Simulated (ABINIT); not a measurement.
# CdS (Hawleyite) (F-43m) in ABINIT: a series of runs, part 2 of 2

ABINIT 10.8.3 (patched build). The steps go on from the part before.

**3. Equation of state, revPBE**

File run.abi:

```
ndtset 7
getwfk -1
scalecart1 3*0.9795861087
scalecart2 3*0.9864848297
scalecart3 3*0.9932883884
scalecart4 3*1.0000000000
scalecart5 3*1.0066227096
scalecart6 3*1.0131594038
scalecart7 3*1.0196128224

pp_dirpath "./"
pseudos "Cd.GGA_PBE-JTH.xml, S.GGA_PBE-JTH.xml"

acell 7.7942771716 7.7942771716 7.7942771716
rprim
     0.0000000000     0.7071067812     0.7071067812
     0.7071067812     0.0000000000     0.7071067812
     0.7071067812     0.7071067812     0.0000000000
ntypat 2
znucl 48 16
natom 2
typat 1 2
xred
     0.0000000000     0.0000000000     0.0000000000
     0.7500000000     0.7500000000     0.7500000000

ecut 26.0
pawecutdg 48.0
pawxcdev 0

kptopt 1
ngkpt 8 8 8
nshiftk 1
shiftk 0.0 0.0 0.0

ixc 14

nband 13
occopt 3
tsmear 0.00183747

nstep 100
tolvrs 1.0e-9

iomode 3
prtwf 1
prtden 0
prteig 0
prtebands 0
enunit 1
```

Potentials or basis: JTH PAW PBE v2.0.

Run with:

```
$ abinit run.abi > log 2>&1
```

run.abo:

```text
.Version 10.8.3 of ABINIT
 DATASET    1 : space group F-4 3 m (#216); Bravais cF (face-center cubic)
================================================================================
 Values of the parameters that define the memory need for DATASET  1.
     intxc =       0    ionmov =       0      iscf =      17    lmnmax =      18
     lnmax =       6     mgfft =      36  mpssoang =       3    mqgrid =    3001
     natom =       2  nloc_mem =       2    nspden =       1   nspinor =       1
    nsppol =       1      nsym =      24    n1xccc =       1    ntypat =       2
    occopt =       3   xclevel =       2
       mpw =        2005          nfft =       46656          nkpt =          29
 PAW method is used; the additional fine FFT grid is defined by:
   mgfftf=        48    nfftf =    110592
================================================================================
================================================================================
[... 71 lines left out ...]
 DATASET    7 : space group F-4 3 m (#216); Bravais cF (face-center cubic)
================================================================================
 Values of the parameters that define the memory need for DATASET  7.
     intxc =       0    ionmov =       0      iscf =      17    lmnmax =      18
     lnmax =       6     mgfft =      40  mpssoang =       3    mqgrid =    3001
     natom =       2  nloc_mem =       2    nspden =       1   nspinor =       1
    nsppol =       1      nsym =      24    n1xccc =       1    ntypat =       2
    occopt =       3   xclevel =       2
       mpw =        2269          nfft =       64000          nkpt =          29
 PAW method is used; the additional fine FFT grid is defined by:
   mgfftf=        50    nfftf =    125000
================================================================================
================================================================================

--------------------------------------------------------------------------------
------------- Echo of variables that govern the present computation ------------
--------------------------------------------------------------------------------
 -outvars: echo values of preprocessed input variables --------
            acell      7.7942771716E+00  7.7942771716E+00  7.7942771716E+00 Bohr
              amu      1.12411000E+02  3.20660000E+01
             ecut      2.60000000E+01 Hartree
           enunit           1
           getwfk          -1
              ixc          14
           jdtset        1    2    3    4    5    6    7
         kptrlatt        8    0    0      0    8    0      0    0    8
          kptrlen1     6.10813252E+01
          kptrlen2     6.15114895E+01
          kptrlen3     6.19357201E+01
          kptrlen4     6.23542174E+01
          kptrlen5     6.27671712E+01
          kptrlen6     6.31747617E+01
          kptrlen7     6.35771596E+01
            natom           2
            nband          13
           ndtset           7
            ngfft1         36      36      36
            ngfft2         36      36      36
            ngfft3         36      36      36
            ngfft4         36      36      36
            ngfft5         40      40      40
            ngfft6         40      40      40
            ngfft7         40      40      40
          ngfftdg1         48      48      48
          ngfftdg2         48      48      48
          ngfftdg3         50      50      50
          ngfftdg4         50      50      50
[... 70 lines left out ...]

================================================================================

 chkinp: Checking input parameters for consistency, jdtset=   1.

 chkinp: Checking input parameters for consistency, jdtset=   2.
[... 40 lines left out ...]
 getcut: wavevector=  0.0000  0.0000  0.0000  ngfft=  48  48  48
         ecut(hartree)=     48.000   => boxcut(ratio)=   2.01575

--- Pseudopotential description ------------------------------------------------
- pspini: atom type   1  psp file is ./Cd.GGA_PBE-JTH.xml
 Pseudopotential format is: paw10
 basis_size (lnmax)=  6 (lmn_size= 18), orbitals=   0   0   1   1   2   2
 Spheres core radius: rc_sph= 2.50233826
 Shapefunction is BESSEL type: shapef(r,l)=aa(1,l)*jl(q(1,l)*r)+aa(2,l)*jl(q(2,l)*r)
 Radius for shape functions =  2.31074885
 Compensation charge density is not taken into account in XC energy/potential

- pspini: atom type   2  psp file is ./S.GGA_PBE-JTH.xml
 Pseudopotential format is: paw10
 basis_size (lnmax)=  4 (lmn_size=  8), orbitals=   0   0   1   1
 Spheres core radius: rc_sph= 1.90380259
 Shapefunction is SIN type: shapef(r)=[sin(pi*r/rshp)/(pi*r/rshp)]**2
 Radius for shape functions =  1.40128485
 Compensation charge density is not taken into account in XC energy/potential

   5.23237762E+02                                ecore*ucvol(ha*bohr**3)
--------------------------------------------------------------------------------

================================================================================

--- !BeginCycle
iteration_state: {dtset: 1, }
solver: {iscf: 17, nstep: 100, nline: 4, wfoptalg: 10, }
tolerances: {tolvrs: 1.00E-09, }
...
[... 720 lines left out ...]
 getcut: wavevector=  0.0000  0.0000  0.0000  ngfft=  40  40  40
         ecut(hartree)=     26.000   => boxcut(ratio)=   2.22109

 getcut : COMMENT -
  Note that boxcut > 2.2 ; recall that boxcut=Gcut(box)/Gcut(sphere) = 2
  is sufficient for exact treatment of convolution.
  Such a large boxcut is a waste : you could raise ecut
  e.g. ecut=   32.065986 Hartrees makes boxcut=2

 Fine grid specifications (used for densities):

 getcut: wavevector=  0.0000  0.0000  0.0000  ngfft=  50  50  50
         ecut(hartree)=     48.000   => boxcut(ratio)=   2.04416
--------------------------------------------------------------------------------
[... 175 lines left out ...]
 getcut: wavevector=  0.0000  0.0000  0.0000  ngfft=  40  40  40
         ecut(hartree)=     26.000   => boxcut(ratio)=   2.20676

 getcut : COMMENT -
  Note that boxcut > 2.2 ; recall that boxcut=Gcut(box)/Gcut(sphere) = 2
  is sufficient for exact treatment of convolution.
  Such a large boxcut is a waste : you could raise ecut
  e.g. ecut=   31.653555 Hartrees makes boxcut=2

 Fine grid specifications (used for densities):

 getcut: wavevector=  0.0000  0.0000  0.0000  ngfft=  50  50  50
         ecut(hartree)=     48.000   => boxcut(ratio)=   2.03097
--------------------------------------------------------------------------------
[... 326 lines left out ...]
-Cartesian components of stress tensor (GPa)         [Pressure=  7.8486E-01 GPa]
- sigma(1 1)= -7.84863633E-01  sigma(3 2)=  0.00000000E+00
- sigma(2 2)= -7.84863633E-01  sigma(3 1)=  0.00000000E+00
- sigma(3 3)= -7.84863633E-01  sigma(2 1)=  0.00000000E+00

== END DATASET(S) ==============================================================
================================================================================

 -outvars: echo values of variables after computation  --------
            acell      7.7942771716E+00  7.7942771716E+00  7.7942771716E+00 Bohr
           etotal1    -5.7856939990E+01
           etotal2    -5.7858863357E+01
           etotal3    -5.7860398281E+01
           etotal4    -5.7861587906E+01
           etotal5    -5.7862464511E+01
           etotal6    -5.7863063523E+01
           etotal7    -5.7863403944E+01
            fcart1    -3.1171355430E-30  2.8130455253E-47  3.1171355430E-30
                       3.1171355430E-30 -2.8130455253E-47 -3.1171355430E-30
            fcart2    -9.6729271224E-32 -9.6729271224E-32  2.9018781367E-31
                       9.6729271224E-32  9.6729271224E-32 -2.9018781367E-31
            fcart3     3.8426688468E-31  2.8820016351E-31 -3.8426688468E-31
                      -3.8426688468E-31 -2.8820016351E-31  3.8426688468E-31
            fcart4    -1.5267513384E-30  4.2375862219E-47  1.5267513384E-30
                       1.5267513384E-30 -4.2375862219E-47 -1.5267513384E-30
            fcart5    -0.0000000000E+00 -0.0000000000E+00 -0.0000000000E+00
                      -0.0000000000E+00 -0.0000000000E+00 -0.0000000000E+00
[... 38 lines left out ...]
                       0.0000000000E+00  0.0000000000E+00  0.0000000000E+00
           xangst1     0.0000000000E+00  0.0000000000E+00  0.0000000000E+00
                       4.2854443262E+00  4.2854443262E+00  4.2854443262E+00
           xangst2     0.0000000000E+00  0.0000000000E+00  0.0000000000E+00
                       4.3156245059E+00  4.3156245059E+00  4.3156245059E+00
           xangst3     0.0000000000E+00  0.0000000000E+00  0.0000000000E+00
                       4.3453883743E+00  4.3453883743E+00  4.3453883743E+00
           xangst4     0.0000000000E+00  0.0000000000E+00  0.0000000000E+00
                       4.3747499971E+00  4.3747499971E+00  4.3747499971E+00
           xangst5     0.0000000000E+00  0.0000000000E+00  0.0000000000E+00
                       4.4037226959E+00  4.4037226959E+00  4.4037226959E+00
           xangst6     0.0000000000E+00  0.0000000000E+00  0.0000000000E+00
                       4.4323190989E+00  4.4323190989E+00  4.4323190989E+00
           xangst7     0.0000000000E+00  0.0000000000E+00  0.0000000000E+00
                       4.4605511919E+00  4.4605511919E+00  4.4605511919E+00
             xred      0.0000000000E+00  0.0000000000E+00  0.0000000000E+00
                       7.5000000000E-01  7.5000000000E-01  7.5000000000E-01
 Calculation completed.
```

What came out:

```
Equilibrium volume : 26.81 Å³/atom (rough: see the caveat)
Bulk modulus       : 49 GPa (rough)
```

Energy against volume, from the lowest point:
```tsv
volume (Å³/atom)	energy (meV/atom)
23.319	87.95
23.815	61.78
24.312	40.89
24.808	24.71
25.304	12.78
25.800	4.63
26.296	0.00
```

Caveat: pressures at fixed basis lie under the slope of the energies; the minimum lies near or beyond the end of the volumes run; the PAW data sets were made with another functional, which shifts forces and pressure a little.

**4. Equation of state, PW91**

Edit run.abi of step 3 so:

```diff
@@ -35,3 +35,3 @@
 
-ixc 14
+ixc -109134
```

Run with:

```
$ abinit run.abi > log 2>&1
```

Results (log left out):

```yaml
Equilibrium_volume: 25.94 Å³/atom
Bulk_modulus: 54 GPa
Pressure_derivative_of_the_bulk_modulus: 4.6
```

Energy against volume, from the lowest point:
```tsv
volume (Å³/atom)	energy (meV/atom)
23.319	54.83
23.815	34.65
24.312	19.49
24.808	9.04
25.304	2.70
25.800	0.00
26.296	0.67
```

Caveat: pressures at fixed basis lie under the slope of the energies; the PAW data sets were made with another functional, which shifts forces and pressure a little.

**5. Equation of state, WC**

Edit run.abi of step 4 so:

```diff
@@ -35,3 +35,3 @@
 
-ixc -109134
+ixc 23
```

Run with:

```
$ abinit run.abi > log 2>&1
```

Results (log left out):

- Equilibrium volume: 24.76 Å³/atom
- Bulk modulus: 62 GPa
- Pressure derivative of the bulk modulus: 4.6

Energy against volume, from the lowest point:
```csv
volume (Å³/atom),energy (meV/atom)
23.319,18.03
23.815,7.43
24.312,1.61
24.808,0.00
25.304,2.18
25.800,7.70
26.296,16.30
```

Caveat: pressures at fixed basis lie under the slope of the energies; the PAW data sets were made with another functional, which shifts forces and pressure a little.

**6. Overview**

```csv
level,V0 of scaled cells (Å³/atom),B0 (GPa)
AM05,-,-
revPBE,-,-
PW91,25.94,54
WC,24.76,62
```

Alike in all rows: task equation of state; potentials or basis JTH PAW PBE v2.0; no spin polarisation; cell as given; k mesh 8 × 8 × 8; cutoff (eV) 707; smearing fermi-dirac 0.05 eV.

Caveats: the PAW data sets were made with another functional, which shifts forces and pressure a little; pressures at fixed basis lie under the slope of the energies (some runs); the minimum lies near or beyond the end of the volumes run (some runs).

Absolute energies hang on the potentials; compare differences alone.
